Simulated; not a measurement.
Runs of the program on NaH. Symmetry: Fm-3m, No. 225, cubic system. Conventional cell: a = 4.880 Å, b = 4.880 Å, c = 4.880 Å, α = 90.00°, β = 90.00°, γ = 90.00°. Around Na (site symmetry m-3m) lie 6 H at 2.44 Å. H (site symmetry m-3m) is surrounded by 6 Na at 2.44 Å.

```csv
task,level,potentials or basis,k mesh,cutoff (eV),smearing,basis error allowed,mesh quality,gap on the mesh (eV),pressure (GPa)
band structure,PBEsol,"all-electron LAPW, scalar-relativistic",9 × 9 × 9,151,fermi-dirac 0.05 eV,0.001 eV/atom,not flagged,-,-1.2
band structure,PBE,"all-electron LAPW, scalar-relativistic",9 × 9 × 9,153,fermi-dirac 0.05 eV,0.001 eV/atom,not flagged,4.01,-0.6
single point,HSE06,all-electron PAW datasets made for the crystal,6 × 6 × 6,180,fermi-dirac 0.05 eV,-,not flagged,4.79,-1.0
dielectric tensor,PBE,all-electron PAW datasets made for the crystal,9 × 9 × 9,180,fixed,-,not flagged,4.01,-
single point,PBE,"all-electron LAPW, scalar-relativistic",5 × 5 × 5,153,fermi-dirac 0.03 eV,0.001 eV/atom,coarse,4.54,-0.6
single point,PBE0,all-electron PAW datasets made for the crystal,6 × 6 × 6,180,fermi-dirac 0.05 eV,-,not flagged,5.51,-1.0
band structure,r2SCAN,"all-electron LAPW, scalar-relativistic",9 × 9 × 9,153,fermi-dirac 0.05 eV,0.001 eV/atom,not flagged,(a),-1.2
```

Alike in all rows: no spin polarisation; cell as given.

Q: Estimate the missing entries.

A: (a) 4.61.

Caveats: some runs use coarse meshes; the mesh misses the band edges, which the band path finds closer together (some runs); an odd mesh through Γ misses points on the zone boundary, where band edges often lie (some runs).

Time and hardware: 7 timed runs behind this (inputs of 2 atoms) took 0.7 to 24 s of wall time each (median 5.6 s), on one thread of various Intel Xeon processors. For example: PBE single point, 0.7 s; PBE band structure, 3.2 s; PBEsol band structure, 3.8 s; r2SCAN band structure, 5.6 s; PBE0 single point, 21 s; HSE06 single point, 24 s. This isn't a like-for-like benchmark. The hosts were shared with other jobs. The program was a development build.
